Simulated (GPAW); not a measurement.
# TiSi (Cmmm) in GPAW: further runs

Aim: see how the results for TiSi move with the level of theory and the settings. Levels: PBE+D3, r2SCAN. Tasks: relaxation of cell and atoms.

Program: GPAW 26.7.0. These are calculated values, not measurements. Logs are shortened: lines on timing, memory, paths and dates and some standing lists are left out, and cuts for length are marked. The log counts tension as positive stress, the text compression.

## (1) The structure

Symmetry: Cmmm, No. 65, orthorhombic system. The conventional cell has a = 3.632 Å, b = 4.235 Å, c = 3.804 Å, α = 90.00°, β = 90.00°, γ = 90.00°. Around Ti (site symmetry mmm) lie 8 Si at 2.63 to 2.85 Å and 4 Ti at 2.79 Å. Around Si (site symmetry mmm) lie 8 Ti at 2.63 to 2.85 Å and 4 Si at 2.79 Å.

The cell comes from a database or a generator and needn't be the stable form of this composition.

## (2) Relaxation of cell and atoms, PBE+D3

run.py reads:

```python
from ase import Atoms
from ase.calculators.mixing import SumCalculator
from ase.filters import FrechetCellFilter
from ase.io import write
from ase.optimize import FIRE
from dftd3.ase import DFTD3
from gpaw import GPAW, PW

atoms = Atoms(['Ti', 'Si'],
              cell=[[1.816178, -2.117624, 0.0],
                    [1.816178, 2.117624, 0.0],
                    [0.0, 0.0, 3.803934]],
              scaled_positions=[[0.5, 0.5, 0.0],
                                [0.0, 0.0, 0.5]],
              pbc=True)

calc = GPAW(mode=PW(600),
            xc='PBE',
            kpts={'size': (7, 7, 5), 'gamma': True},
            occupations={'name': 'fermi-dirac', 'width': 0.05},
            nbands=18,
            convergence={'density': 1e-05, 'energy': 1e-05},
            maxiter=150,
            txt='gpaw.txt')
atoms.calc = SumCalculator([calc, DFTD3(method='pbe', damping='d3zero')])
opt = FIRE(FrechetCellFilter(atoms), trajectory='relax.traj', logfile='-')
done = opt.run(fmax=0.02, steps=100)
calc.write('gs.gpw')
write('result.traj', atoms)
print('Converged:', done)
print('Cell:', atoms.cell.cellpar().round(4))
print('Volume:', round(atoms.get_volume(), 4))
print(atoms.get_scaled_positions().round(5))
```

Potentials or basis: GPAW PAW data sets (gpaw-data 1.2.1), pw.

On the command line:

```sh
> OMP_NUM_THREADS=1 python run.py
```

gpaw.txt:

```text
__  _  _
 | _ |_)|_||  |
 |__||  | ||/\| - 26.7.0

Input parameters:
  mode=PW(ecut=600.0),
  convergence={'density': 1e-05, 'energy': 1e-05},
  kpts=MonkhorstPack(size=(7, 7, 5), gamma=True),
  maxiter=150,
  nbands=18,
  occupations=Occupations(name='fermi-dirac', width=0.05),
  xc=XC(name='PBE')

Diagonalizing LCAO Hamiltonian
Converting LCAO to pw mode

       Si

           Ti

Atoms  # Å, Bohr magnetons
|   | symbol |        x |        y |        z |    initial magnetic moments |
|---|--------|----------|----------|----------|-----------------------------|
| 0 |     Ti | 1.816178 | 0.000000 | 0.000000 | ( 0.0000,  0.0000,  0.0000) |
| 1 |     Si | 0.000000 | 0.000000 | 1.901967 | ( 0.0000,  0.0000,  0.0000) |

Unit cell  # Å
| periodic |        x |         y |        z |  lengths |    angles |
|----------|----------|-----------|----------|----------|-----------|
|      yes | 1.816178 | -2.117624 | 0.000000 | 2.789773 | 90.000000 |
|      yes | 1.816178 |  2.117624 | 0.000000 | 2.789773 | 90.000000 |
|      yes | 0.000000 |  0.000000 | 3.803934 | 3.803934 | 98.763987 |

Number of symmetries: 8
Symmetry operations  # r_c * U_cc + t_c -> r_c
|   | kind |            matrix            |
|---|------|------------------------------|
| 0 |  E   |  1, 0, 0,  0, 1, 0,  0, 0, 1 |
| 1 |  σ   |  1, 0, 0,  0, 1, 0,  0, 0,-1 |
| 2 |  σ   |  0, 1, 0,  1, 0, 0,  0, 0, 1 |
| 3 |  C2  |  0, 1, 0,  1, 0, 0,  0, 0,-1 |
| 4 |  σ   |  0,-1, 0, -1, 0, 0,  0, 0, 1 |
| 5 |  C2  |  0,-1, 0, -1, 0, 0,  0, 0,-1 |
| 6 |  C2  | -1, 0, 0,  0,-1, 0,  0, 0, 1 |
| 7 |  i   | -1, 0, 0,  0,-1, 0,  0, 0,-1 |
[... 186 lines left out ...]
No gap
No difference between direct/indirect transitions

Stress tensor  # eV/Ang^3
|         x |        y |         z |
|-----------|----------|-----------|
| -0.008367 | 0.000000 |  0.000000 |
|  0.000000 | 0.011458 |  0.000000 |
|  0.000000 | 0.000000 | -0.002915 |

Forces  # eV/Ang
|       x |       y |       z |
|---------|---------|---------|
| 0.00000 | 0.00000 | 0.00000 |  # Ti   0
| 0.00000 | 0.00000 | 0.00000 |  # Si   1
[... 5 lines left out ...]
           Ti

Atoms  # Å, Bohr magnetons
|   | symbol |         x |         y |         z |    initial magnetic moments |
|---|--------|-----------|-----------|-----------|-----------------------------|
| 0 |     Ti |  1.812858 | -0.000000 | -0.000000 | ( 0.0000,  0.0000,  0.0000) |
| 1 |     Si | -0.000000 |  0.000000 |  1.898211 | ( 0.0000,  0.0000,  0.0000) |

Unit cell  # Å
| periodic |        x |         y |        z |  lengths |    angles |
|----------|----------|-----------|----------|----------|-----------|
|      yes | 1.812858 | -2.110658 | 0.000000 | 2.782325 | 90.000000 |
|      yes | 1.812858 |  2.110658 | 0.000000 | 2.782325 | 90.000000 |
|      yes | 0.000000 |  0.000000 | 3.796423 | 3.796423 | 98.681027 |

Number of symmetries: 8
Symmetry operations  # r_c * U_cc + t_c -> r_c
|   | kind |            matrix            |
|---|------|------------------------------|
| 0 |  E   |  1, 0, 0,  0, 1, 0,  0, 0, 1 |
| 1 |  σ   |  1, 0, 0,  0, 1, 0,  0, 0,-1 |
| 2 |  σ   |  0, 1, 0,  1, 0, 0,  0, 0, 1 |
| 3 |  C2  |  0, 1, 0,  1, 0, 0,  0, 0,-1 |
| 4 |  σ   |  0,-1, 0, -1, 0, 0,  0, 0, 1 |
| 5 |  C2  |  0,-1, 0, -1, 0, 0,  0, 0,-1 |
| 6 |  C2  | -1, 0, 0,  0,-1, 0,  0, 0, 1 |
| 7 |  i   | -1, 0, 0,  0,-1, 0,  0, 0,-1 |
[... 184 lines left out ...]
No gap
No difference between direct/indirect transitions

Stress tensor  # eV/Ang^3
|         x |        y |         z |
|-----------|----------|-----------|
| -0.014362 | 0.000000 |  0.000000 |
|  0.000000 | 0.005462 |  0.000000 |
|  0.000000 | 0.000000 | -0.009265 |

Forces  # eV/Ang
|       x |       y |       z |
|---------|---------|---------|
| 0.00000 | 0.00000 | 0.00000 |  # Ti   0
| 0.00000 | 0.00000 | 0.00000 |  # Si   1
[... 1144 lines left out ...]
Stress tensor  # eV/Ang^3
|         x |         y |         z |
|-----------|-----------|-----------|
| -0.052547 |  0.000000 |  0.000000 |
|  0.000000 | -0.037871 | -0.000000 |
|  0.000000 | -0.000000 | -0.048499 |

Forces  # eV/Ang
|        x |        y |       z |
|----------|----------|---------|
| -0.00000 | -0.00000 | 0.00000 |  # Ti   0
| -0.00000 |  0.00000 | 0.00000 |  # Si   1

Interpolating wave functions to new cell

       Si
[... 1154 lines left out ...]
           Ti

Atoms  # Å, Bohr magnetons
|   | symbol |         x |        y |        z |    initial magnetic moments |
|---|--------|-----------|----------|----------|-----------------------------|
| 0 |     Ti |  1.809183 | 0.000000 | 0.000000 | ( 0.0000,  0.0000,  0.0000) |
| 1 |     Si | -0.000000 | 0.000000 | 1.892150 | ( 0.0000,  0.0000,  0.0000) |

Unit cell  # Å
| periodic |         x |         y |         z |  lengths |    angles |
|----------|-----------|-----------|-----------|----------|-----------|
|      yes |  1.809183 | -2.059748 | -0.000000 | 2.741479 | 90.000000 |
|      yes |  1.809183 |  2.059748 |  0.000000 | 2.741479 | 90.000000 |
|      yes | -0.000000 |  0.000000 |  3.784301 | 3.784301 | 97.410959 |
[... 1979 lines left out ...]
|iter     | |      energy | eigst |  dens |
|---------|-|-------------|-------|-------|
|iter:   1| |  -13.108550 | -4.40 |       |
|iter:   2| |  -13.
[... cut ...]
 |         x |         y |         z |  lengths |    angles |
|----------|-----------|-----------|-----------|----------|-----------|
|      yes |  1.808796 | -2.053697 | -0.000000 | 2.736679 | 90.000000 |
|      yes |  1.808796 |  2.053697 |  0.000000 | 2.736679 | 90.000000 |
|      yes | -0.000000 |  0.000000 |  3.779709 | 3.779709 | 97.255960 |

Number of symmetries: 8
Symmetry operations  # r_c * U_cc + t_c -> r_c
|   | kind |            matrix            |
|---|------|------------------------------|
| 0 |  E   |  1, 0, 0,  0, 1, 0,  0, 0, 1 |
| 1 |  σ   |  1, 0, 0,  0, 1, 0,  0, 0,-1 |
| 2 |  σ   |  0, 1, 0,  1, 0, 0,  0, 0, 1 |
| 3 |  C2  |  0, 1, 0,  1, 0, 0,  0, 0,-1 |
| 4 |  σ   |  0,-1, 0, -1, 0, 0,  0, 0, 1 |
| 5 |  C2  |  0,-1, 0, -1, 0, 0,  0, 0,-1 |
| 6 |  C2  | -1, 0, 0,  0,-1, 0,  0, 0, 1 |
| 7 |  i   | -1, 0, 0,  0,-1, 0,  0, 0,-1 |
[... 186 lines left out ...]
Stress tensor  # eV/Ang^3
|         x |         y |         z |
|-----------|-----------|-----------|
| -0.039010 |  0.000000 |  0.000000 |
|  0.000000 | -0.033927 |  0.000000 |
|  0.000000 |  0.000000 | -0.033844 |

Forces  # eV/Ang
|        x |        y |       z |
|----------|----------|---------|
|  0.00000 | -0.00000 | 0.00000 |  # Ti   0
| -0.00000 |  0.00000 | 0.00000 |  # Si   1

Interpolating wave functions to new cell

       Si
[... 1369 lines left out ...]
Forces  # eV/Ang
|       x |       y |       z |
|---------|---------|---------|
| 0.00000 | 0.00000 | 0.00000 |  # Ti   0
| 0.00000 | 0.00000 | 0.00000 |  # Si   1

# Writing to gs.gpw (mode='')
```

Run time: 2.3 min. Hardware: 1 thread of Intel Xeon 6975P-C (Granite Rapids), shared host; peak memory 0.23 GiB.

What came out:

* Free energy: -13.9079 eV
* Relaxed volume: 14.02 Å³/atom
* Relaxed cell: a = 2.734 Å, b = 2.734 Å, c = 3.780 Å, α = 90.00°, β = 90.00°, γ = 96.88°
* Space group after relaxing (to 0.05 Å): Cmmm (No. 65)
* Energy gained by relaxing: 10.3 meV/atom
* Ionic steps: 31
* Pressure after relaxing: 0.1 GPa
* Band gap on the k mesh: none (metal or under the smearing width)
* Dispersion energy per atom: -0.400 eV

Stress tensor (GPa, compression positive):
```
0.16 0.00 0.00
0.00 0.12 0.00
0.00 0.00 0.04
```

Step by step:
```csv
step,energy change (eV),largest force (eV/Å),pressure (GPa),volume (Å³)
1,0.0000,0.0000,-5.18,29.26
2,-0.0059,0.0000,-4.30,29.05
3,-0.0137,0.0000,-2.61,28.68
4,-0.0179,0.0000,-0.36,28.21
5,-0.0160,0.0000,1.89,27.78
6,-0.0163,0.0000,1.79,27.79
7,-0.0169,0.0000,1.59,27.83
8,-0.0176,0.0000,1.31,27.87
9,-0.0186,0.0000,0.97,27.93
10,-0.0193,0.0000,0.58,28.00
11,-0.0199,0.0000,0.17,28.07
12,-0.0204,0.0000,-0.22,28.14
13,-0.0206,0.0000,-0.57,28.20
14,-0.0206,0.0000,-0.56,28.20
15,-0.0206,0.0000,-0.55,28.20
16,-0.0206,0.0000,-0.52,28.19
17,-0.0206,0.0000,-0.49,28.19
18,-0.0206,0.0000,-0.46,28.18
19,-0.0206,0.0000,-0.41,28.17
20,-0.0206,0.0000,-0.36,28.16
21,-0.0207,0.0000,-0.30,28.15
22,-0.0206,0.0000,-0.23,28.14
23,-0.0206,0.0000,-0.15,28.12
24,-0.0206,0.0000,-0.06,28.10
25,-0.0206,0.0000,0.03,28.08
26,-0.0205,0.0000,0.12,28.06
27,-0.0205,0.0000,0.19,28.05
28,-0.0205,0.0000,0.23,28.04
29,-0.0206,0.0000,0.23,28.03
30,-0.0206,0.0000,0.19,28.04
31,-0.0207,0.0000,0.11,28.05
```

Final structure:
```yaml
crystal:
  lattice:
    - [1.81366, -2.04563, 0.00000]
    - [1.81366, 2.04563, 0.00000]
    - [0.00000, 0.00000, 3.77996]
  atoms:
    - { symbol: Ti, position: [0.50000, 0.50000, 0.00000] }
    - { symbol: Si, position: [0.00000, 0.00000, 0.50000] }
```

Caveat: the real-space grid changes only in steps as the cell moves; pairwise dispersion overbinds metals, which lowers pressure and volume.

## (3) Relaxation of cell and atoms, r2SCAN

run.py reads:

```python
from ase.filters import FrechetCellFilter
from ase.io import write
from ase.optimize import BFGS
from ase.spacegroup import crystal
from gpaw import GPAW, PW

# Ti 2b
# Si 2d
atoms = crystal(['Ti', 'Si'],
                basis=[[0.5, 0.0, 0.0],
                       [0.0, 0.0, 0.5]],
                spacegroup=65, setting=1,  # Cmmm
                cellpar=[3.632356, 4.235248, 3.803934, 90.0, 90.0, 90.0],
                primitive_cell=True)

calc = GPAW(mode=PW(600),
            xc='MGGA_X_R2SCAN+MGGA_C_R2SCAN',
            kpts={'size': (7, 7, 5), 'gamma': True},
            occupations={'name': 'fermi-dirac', 'width': 0.05},
            nbands=18,
            convergence={'density': 1e-06, 'energy': 1e-06, 'eigenstates': 1e-10},
            maxiter=150,
            txt='gpaw.txt')
atoms.calc = calc
opt = BFGS(FrechetCellFilter(atoms), trajectory='relax.traj', logfile='-')
done = opt.run(fmax=0.02, steps=40)
calc.write('gs.gpw')
write('result.traj', atoms)
print('Converged:', done)
print('Cell:', atoms.cell.cellpar().round(4))
print('Volume:', round(atoms.get_volume(), 4))
print(atoms.get_scaled_positions().round(5))
```

Potentials or basis: GPAW PAW data sets (gpaw-data 1.2.1), pw.

On the command line:

```sh
> OMP_NUM_THREADS=1 python run.py
```

Wall time 2.4 min (1 thread of Intel Xeon 6975P-C (Granite Rapids), shared host); peak memory 0.61 GiB.

The run converged. Its results:

```
Free energy                            : -21.1067 eV
Relaxed volume                         : 14.39 Å³/atom
Relaxed cell                           : a = 2.760 Å, b = 2.760 Å, c = 3.805 Å, α = 90.00°, β = 90.00°, γ = 96.81°
Space group after relaxing (to 0.05 Å) : Cmmm (No. 65)
Energy gained by relaxing              : 3.8 meV/atom
Ionic steps                            : 6
Pressure after relaxing                : 0.0 GPa
Band gap on the k mesh                 : none (metal or under the smearing width)
```

Stress tensor (GPa, compression positive):
```
 0.15  0.00  0.00
 0.00  0.03  0.00
 0.00  0.00 -0.18
```

Step by step:
| step | energy change (eV) | largest force (eV/Å) | pressure (GPa) | volume (Å³) |
| --- | --- | --- | --- | --- |
| 1 | 0.0000 | 0.0000 | -1.75 | 29.26 |
| 2 | -0.0016 | 0.0000 | -1.32 | 29.16 |
| 3 | -0.0052 | 0.0000 | 0.93 | 28.66 |
| 4 | -0.0058 | 0.0000 | 0.84 | 28.67 |
| 5 | -0.0076 | 0.0000 | 0.03 | 28.78 |
| 6 | -0.0076 | 0.0000 | 0.00 | 28.78 |

Final structure:
```
Ti Si
1.0
     1.83230   -2.06422    0.00000
     1.83230    2.06422    0.00000
     0.00000    0.00000    3.80521
Ti Si
1 1
Cartesian
  1.8323 0.0000 0.0000
  0.0000 0.0000 1.9026
```

Levels at points of the mesh, in eV from the Fermi level:
```tsv
k point	band 6	band 7	band 8	band 9	band 10	band 11
(0.00, 0.00, 0.00)	-2.66	-2.09	-1.46	1.91	2.54	3.44
```

Caveat: the real-space grid changes only in steps as the cell moves; the PAW data sets were made with another functional, which shifts forces and pressure a little.
